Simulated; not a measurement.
**CdCl2: single points about a listed cell**

A set of self-consistent runs on CdCl2 under further strains and shifts, swapped elements, distortions that keep the symmetry, to map its energy surface near the listed cell.

Computed with an electronic-structure code (DFT PBE, scalar-relativistic, plane waves, PAW, unless a step's input says otherwise).

1 further run of the same task is left out (set aside as unsound or not needed).

### 1 The starting structure

It takes space group R-3m (No. 166, trigonal). Conventional cell: a = 3.853 Å, b = 3.853 Å, c = 17.458 Å, α = 90.00°, β = 90.00°, γ = 120.00°. Cd (site symmetry -3m) is surrounded by 6 Cl at 2.66 Å. Cl (site symmetry 3m) has 3 Cd at 2.66 Å as nearest neighbours.

As a file:

```cif
data_structure
_symmetry_space_group_name_H-M 'P 1'
_symmetry_Int_Tables_number 1
_cell_length_a 6.2300
_cell_length_b 6.2300
_cell_length_c 6.2300
_cell_angle_alpha 36.030
_cell_angle_beta 36.030
_cell_angle_gamma 36.030
_cell_volume 74.83
loop_
_atom_site_label
_atom_site_type_symbol
_atom_site_fract_x
_atom_site_fract_y
_atom_site_fract_z
_atom_site_occupancy
Cd1 Cd 0.00000 0.00000 0.00000 1
Cl1 Cl 0.75000 0.75000 0.75000 1
Cl2 Cl 0.25000 0.25000 0.25000 1
```

The structure comes from the Crystallography Open Database.

### 2 Substitution of an element, cell strained: Cl → I, first probe

What differs from the listed cell: I takes all sites of Cl, and lengths are scaled by 1.128 as a first guess of the size; strain xx, yy, zz, yz, xz, xy = +0.7, +0.7, +3.7, +0.0, +0.0, +0.0 %; atoms moved by 0.03 Å root mean square, at most 0.04 Å.

input.yaml

```yaml
crystal:
  lattice:
    - [2.1868906182, 1.2626018871, 6.8018189658]
    - [-2.1868906182, 1.2626018871, 6.8018189658]
    - [0.0, -2.5252037743, 6.8018189658]
  atoms:
    - { symbol: Cd, position: [0.0, 0.0, 0.0] }
    - { symbol: I, position: [0.7478953421, 0.7478953421, 0.7478953421] }
    - { symbol: I, position: [0.2521046579, 0.2521046579, 0.2521046579] }
basis:
  ecutwfc: 420
kpoints:
  mp_grid: { grid: [6, 6, 6] }
hamiltonian:
  xc: pbe
scf:
  occupations: { method: gaussian, width: 0.1 }
output:
  forces: true
  stress: true
  eigenvalues: true
```

Standard output, cut to the lines that bear on the results:

```text
[...]
SCF converged after 7 iterations
Free energy (F): -23282.008360 eV
[...]
E sigma→0 (E₀):  -23282.008360 eV
Fermi energy:    6.665802 eV
[...]
--- Forces (eV/Å), atoms counted from 1 ---
  atom   1  Cd    -0.00000000     0.00000000    -0.00000000
  atom   2  I      0.00000000    -0.00000000     0.10262651
  atom   3  I      0.00000000     0.00000000    -0.10262651
[...]
--- Stress (GPa, compression-positive) ---
        0.235356       0.000000       0.000000
        0.000000       0.235356      -0.000000
        0.000000      -0.000000       1.441329
  P = ⅓ Tr σ = 0.6373 GPa (6.373 kbar)
--- Band table (eV; the first three rows and the last of 32) ---
[...]
```

It took 2.9 s on 1 thread of an x86-64 CPU, shared host; peak memory 0.47 GiB.

### 3 Substitution of an element, cell strained: Cl → I

Changes to input.yaml since step 2:

```diff
@@ -12,3 +12,3 @@
 kpoints:
-  mp_grid: { grid: [6, 6, 6] }
+  mp_grid: { grid: [9, 9, 9] }
 hamiltonian:
@@ -16,3 +16,3 @@
 scf:
-  occupations: { method: gaussian, width: 0.1 }
+  occupations: { method: gaussian, width: 0.02 }
 output:
```

Standard output, cut to the lines that bear on the results:

```text
Warning: RAYON_NUM_THREADS=1 ignored (pool sized by the plan → 1); use --threads N
[...]
Pseudopotentials: kind: paw
Pseudopotential: Cd, paw, valence charge 20, recommended cutoff 420 eV (normal), Cd.paw
Pseudopotential: I, paw, valence charge 17, recommended cutoff 420 eV (normal), I.paw
Functional definition: PBE
[...]
Crystal: 3 atoms, lattice volume = 112.686 Å³
Basis set: ecut = 420 eV, 2189 PW (Γ), FFT grids on a1−a3, a2−a3, a3, exchange–correlation on 60×60×100 points (8 copies of the dense FFT grid, shifted against one another)
Bands: 33, of which v1, the nominal top of the filled ones, is band 27 counted from 1 (26 counted from 0)
Symmetry: 12 space group operations
Space group: R-3m (ITA 166), of the structure as read, at distance tolerance 4.8e-5 Å
k-points: 85 of 729
[...]
SCF iter   1: F=—  HF=-23282.008644 eV  |F-HF|=—  |Δ(HF+E_count)|=         —  Δρ=5.90e-4  dr2=3.37e-4  ethr=1.77e-3  ⟨swp⟩=7.9  Hψ=12917  notcnv=0  defer=3
[...]
SCF iter   7: F=-23282.009129 eV  HF=-23282.009129 eV  |F-HF|=9.76e-9  |Δ(HF+E_count)|=   1.22e-7  Δρ=4.32e-6  dr2=3.90e-8  ethr=1.85e-10  ⟨swp⟩=8.0  Hψ=11303  notcnv=0
[...]
SCF converged after 7 iterations
Free energy (F): -23282.009129 eV
[...]
E sigma→0 (E₀):  -23282.009129 eV
Fermi energy:    6.690472 eV
[...]
--- Forces (eV/Å), atoms counted from 1 ---
  atom   1  Cd    -0.00000000     0.00000000     0.00000000
  atom   2  I      0.00000000    -0.00000000     0.10288687
  atom   3  I      0.00000000     0.00000000    -0.10288687
[...]
--- Stress (GPa, compression-positive) ---
        0.226895       0.000000      -0.000000
        0.000000       0.226895      -0.000000
        0.000000      -0.000000       1.443060
  P = ⅓ Tr σ = 0.6323 GPa (6.323 kbar)
--- Band table (eV; the first three rows and the last of 85) ---
[...]
```

Wall time 6.9 s (1 thread of an x86-64 CPU, shared host); peak memory 0.57 GiB.

### 4 A distortion of lower symmetry

What differs from the listed cell: strain xx, yy, zz, yz, xz, xy = +0.6, +0.6, +3.6, +0.0, +0.0, +0.0 %; atoms moved by 0.03 Å root mean square, at most 0.04 Å.

input.yaml

```yaml
crystal:
  lattice:
    - [1.938326777, 1.1190934865, 6.0288190475]
    - [-1.938326777, 1.1190934865, 6.0288190475]
    - [0.0, -2.238186973, 6.0288190475]
  atoms:
    - { symbol: Cd, position: [-0.0022630926, -0.0022630926, -0.0022630926] }
    - { symbol: Cl, position: [0.7518986146, 0.7518986146, 0.7518986146] }
    - { symbol: Cl, position: [0.250364478, 0.250364478, 0.250364478] }
basis:
  ecutwfc: 420
kpoints:
  mp_grid: { grid: [9, 9, 9] }
hamiltonian:
  xc: pbe
scf:
  occupations: { method: gaussian, width: 0.02 }
output:
  forces: true
  stress: true
  eigenvalues: true
```

Standard output, cut to the lines that bear on the results:

```text
Warning: RAYON_NUM_THREADS=1 ignored (pool sized by the plan → 1); use --threads N
[...]
[... 2 set-up lines as earlier in the session ...]
Pseudopotential: Cl, paw, valence charge 7, recommended cutoff 420 eV (normal), Cl.paw
[... 1 set-up line as earlier in the session ...]
[...]
Crystal: 3 atoms, lattice volume = 78.465 Å³
Basis set: ecut = 420 eV, 1545 PW (Γ), FFT grids on a1−a3, a2−a3, a3, exchange–correlation on 54×54×90 points (8 copies of the dense FFT grid, shifted against one another)
Bands: 21, of which v1, the nominal top of the filled ones, is band 17 counted from 1 (16 counted from 0)
Symmetry: 6 space group operations
Space group: R3m (ITA 160), of the structure as read, at distance tolerance 4.3e-5 Å
k-points: 85 of 729 (time reversal used)
[...]
SCF iter   1: F=—  HF=-10416.697918 eV  |F-HF|=—  |Δ(HF+E_count)|=         —  Δρ=4.18e-4  dr2=1.26e-4  ethr=1.77e-3  ⟨swp⟩=6.0  Hψ=8353  notcnv=0
[...]
SCF iter   6: F=-10416.699094 eV  HF=-10416.699094 eV  |F-HF|=7.84e-9  |Δ(HF+E_count)|=   8.66e-9  Δρ=4.15e-6  dr2=2.41e-8  ethr=2.94e-10  ⟨swp⟩=4.0  Hψ=5871  notcnv=0
[...]
SCF converged after 6 iterations
Free energy (F): -10416.699094 eV
[...]
E sigma→0 (E₀):  -10416.699094 eV
Fermi energy:    4.914800 eV
[...]
--- Forces (eV/Å), atoms counted from 1 ---
  atom   1  Cd     0.00000000     0.00000000     0.35888365
  atom   2  Cl     0.00000000     0.00000000    -0.65217764
  atom   3  Cl     0.00000000    -0.00000000     0.29336105
[...]
--- Stress (GPa, compression-positive) ---
       -0.634825       0.000000       0.000000
        0.000000      -0.634825      -0.000000
        0.000000      -0.000000      -1.583578
  P = ⅓ Tr σ = -0.9511 GPa (-9.511 kbar)
--- Band table (eV; the first three rows and the last of 85) ---
  k-point 0: bands = ["-96.9024", "-57.9873", "-57.9873", "-57.9806", "-10.2496", "-9.5536", "-3.1631", "-3.1631", "-3.0345", "-2.8333", "-2.8333", "0.3515", "2.7530", "2.7530", "3.0813", "3.1960", "3.1960", "6.5347", "9.5871", "12.4248", "12.4248"]
[...]
```

Run time: 4.9 s. Hardware: 1 thread of an x86-64 CPU, shared host; peak memory 0.49 GiB.

Sizes of the forces (eV/Å): Cd1 0.36, Cl2 0.65, Cl3 0.29.

### 5 A distortion that keeps the symmetry

The change: strain xx, yy, zz, yz, xz, xy = -2.8, -2.8, -4.3, +0.0, +0.0, +0.0 %; atoms moved by 0.06 Å root mean square, at most 0.07 Å.

input.yaml

```yaml
crystal:
  lattice:
    - [1.8725290201, 1.0811051338, 5.5682284917]
    - [-1.8725290201, 1.0811051338, 5.5682284917]
    - [0.0, -2.1622102676, 5.5682284917]
  atoms:
    - { symbol: Cd, position: [0.0, 0.0, 0.0] }
    - { symbol: Cl, position: [0.7457906841, 0.7457906841, 0.7457906841] }
    - { symbol: Cl, position: [0.2542093159, 0.2542093159, 0.2542093159] }
basis:
  ecutwfc: 420
kpoints:
  mp_grid: { grid: [9, 9, 9] }
hamiltonian:
  xc: pbe
scf:
  occupations: { method: gaussian, width: 0.02 }
output:
  forces: true
  stress: true
  eigenvalues: true
```

Standard output, cut to the lines that bear on the results:

```text
Warning: RAYON_NUM_THREADS=1 ignored (pool sized by the plan → 1); use --threads N
[...]
[... 4 set-up lines as earlier in the session ...]
[...]
Crystal: 3 atoms, lattice volume = 67.634 Å³
Basis set: ecut = 420 eV, 1303 PW (Γ), FFT grids on a1−a3, a2−a3, a3, exchange–correlation on 54×54×80 points (8 copies of the dense FFT grid, shifted against one another)
Bands: 21, of which v1, the nominal top of the filled ones, is band 17 counted from 1 (16 counted from 0)
[... 1 set-up line as earlier in the session ...]
Space group: R-3m (ITA 166), of the structure as read, at distance tolerance 4.1e-5 Å
k-points: 85 of 729
[...]
SCF iter   1: F=—  HF=-10416.394116 eV  |F-HF|=—  |Δ(HF+E_count)|=         —  Δρ=4.83e-4  dr2=9.97e-5  ethr=1.77e-3  ⟨swp⟩=6.4  Hψ=8275  notcnv=0
[...]
SCF iter   6: F=-10416.394862 eV  HF=-10416.394862 eV  |F-HF|=5.13e-9  |Δ(HF+E_count)|=   6.52e-8  Δρ=7.00e-6  dr2=3.38e-8  ethr=2.94e-10  ⟨swp⟩=3.0  Hψ=6673  notcnv=0
[...]
SCF converged after 6 iterations
Free energy (F): -10416.394862 eV
[...]
E sigma→0 (E₀):  -10416.394862 eV
Fermi energy:    7.235060 eV
[...]
--- Forces (eV/Å), atoms counted from 1 ---
  atom   1  Cd     0.00000000     0.00000000     0.00000000
  atom   2  Cl     0.00000000     0.00000000     1.23335004
  atom   3  Cl     0.00000000    -0.00000000    -1.23335004
[...]
--- Stress (GPa, compression-positive) ---
       11.016105       0.000000       0.000000
        0.000000      11.016105       0.000000
        0.000000       0.000000      10.118690
  P = ⅓ Tr σ = 10.7170 GPa (107.170 kbar)
--- Band table (eV; the first three rows and the last of 85) ---
  k-point 0: bands = ["-94.9497", "-56.0497", "-56.0408", "-56.0408", "-9.1829", "-8.1264", "-1.6581", "-1.6581", "-1.3985", "-0.9920", "-0.9920", "1.9996", "4.2986", "4.2986", "4.9465", "5.0182", "5.0182", "9.2223", "11.2407", "14.1395", "14.1395"]
[...]
```

It took 2.8 s on 1 thread of an x86-64 CPU, shared host; peak memory 0.44 GiB.

### 6 A distortion that keeps the symmetry

Against the listed cell: strain xx, yy, zz, yz, xz, xy = +1.2, +1.2, -7.8, +0.0, +0.0, +0.0 %; atoms moved by 0.10 Å root mean square, at most 0.12 Å.

input.yaml

```yaml
crystal:
  lattice:
    - [1.9495403332, 1.1255676362, 5.3643815281]
    - [-1.9495403332, 1.1255676362, 5.3643815281]
    - [0.0, -2.2511352724, 5.3643815281]
  atoms:
    - { symbol: Cd, position: [0.0, 0.0, 0.0] }
    - { symbol: Cl, position: [0.7429844736, 0.7429844736, 0.7429844736] }
    - { symbol: Cl, position: [0.2570155264, 0.2570155264, 0.2570155264] }
basis:
  ecutwfc: 420
kpoints:
  mp_grid: { grid: [9, 9, 9] }
hamiltonian:
  xc: pbe
scf:
  occupations: { method: gaussian, width: 0.02 }
output:
  forces: true
  stress: true
  eigenvalues: true
```

Standard output, cut to the lines that bear on the results:

```text
Warning: RAYON_NUM_THREADS=1 ignored (pool sized by the plan → 1); use --threads N
[...]
[... 4 set-up lines as earlier in the session ...]
[...]
Crystal: 3 atoms, lattice volume = 70.628 Å³
Basis set: ecut = 420 eV, 1415 PW (Γ), FFT grids on a1−a3, a2−a3, a3, exchange–correlation on 54×54×80 points (8 copies of the dense FFT grid, shifted against one another)
Bands: 21, of which v1, the nominal top of the filled ones, is band 17 counted from 1 (16 counted from 0)
[... 2 set-up lines as earlier in the session ...]
k-points: 85 of 729
[...]
SCF iter   1: F=—  HF=-10416.454550 eV  |F-HF|=—  |Δ(HF+E_count)|=         —  Δρ=5.41e-4  dr2=1.28e-4  ethr=1.77e-3  ⟨swp⟩=6.2  Hψ=8311  notcnv=0
[...]
SCF iter   6: F=-10416.455337 eV  HF=-10416.455337 eV  |F-HF|=1.21e-8  |Δ(HF+E_count)|=   1.50e-8  Δρ=7.34e-6  dr2=3.81e-8  ethr=2.94e-10  ⟨swp⟩=4.1  Hψ=5726  notcnv=0
[...]
SCF converged after 6 iterations
Free energy (F): -10416.455337 eV
[...]
E sigma→0 (E₀):  -10416.455337 eV
Fermi energy:    6.545609 eV
[...]
--- Forces (eV/Å), atoms counted from 1 ---
  atom   1  Cd     0.00000000     0.00000000    -0.00000000
  atom   2  Cl     0.00000000     0.00000000     1.17992831
  atom   3  Cl     0.00000000     0.00000000    -1.17992831
[...]
--- Stress (GPa, compression-positive) ---
        7.578418       0.000000       0.000000
        0.000000       7.578418      -0.000000
        0.000000      -0.000000       8.552490
  P = ⅓ Tr σ = 7.9031 GPa (79.031 kbar)
--- Band table (eV; the first three rows and the last of 85) ---
  k-point 0: bands = ["-95.5097", "-56.6227", "-56.5894", "-56.5894", "-9.5530", "-8.4206", "-2.1631", "-2.1631", "-1.8315", "-1.5203", "-1.5203", "1.8290", "3.7077", "3.7077", "4.3203", "4.3203", "4.6000", "8.3541", "10.5370", "13.1262", "13.1262"]
[...]
```

Run time: 2.6 s. Hardware: 1 thread of an x86-64 CPU, shared host; peak memory 0.42 GiB.

### 7 Results

```
step                                               case  energy (meV/atom)  pressure (GPa)  largest force (eV/Å)  gap on the mesh (eV)
   3  substitution of an element, cell strained: Cl → I                n/a             0.6                  0.10                  2.17
   4                     a distortion of lower symmetry               +0.0            -1.0                  0.65                  3.24
   5               a distortion that keeps the symmetry             +101.4            10.7                  1.23                  3.97
   6               a distortion that keeps the symmetry              +81.3             7.9                  1.18                  3.62
```

Energies are counted from step 4, with the smearing taken to zero. Other atoms or functionals have another zero of energy (n/a). 

In words: Among the distorted cells of the listed formula and level the largest force, 1.23 eV/Å, comes in step 5, shared by 2 atoms. Among the distorted cells of the listed formula and level the gap runs from 3.24 eV to 3.97 eV. These runs have no spin-orbit coupling; with I it would split and shift bands.

The gaps are Kohn-Sham values of a semilocal functional, not quasiparticle or optical gaps. Such gaps usually fall short of the measured ones; spin-orbit coupling, left out here, narrows gaps with I, so the two errors partly cancel.
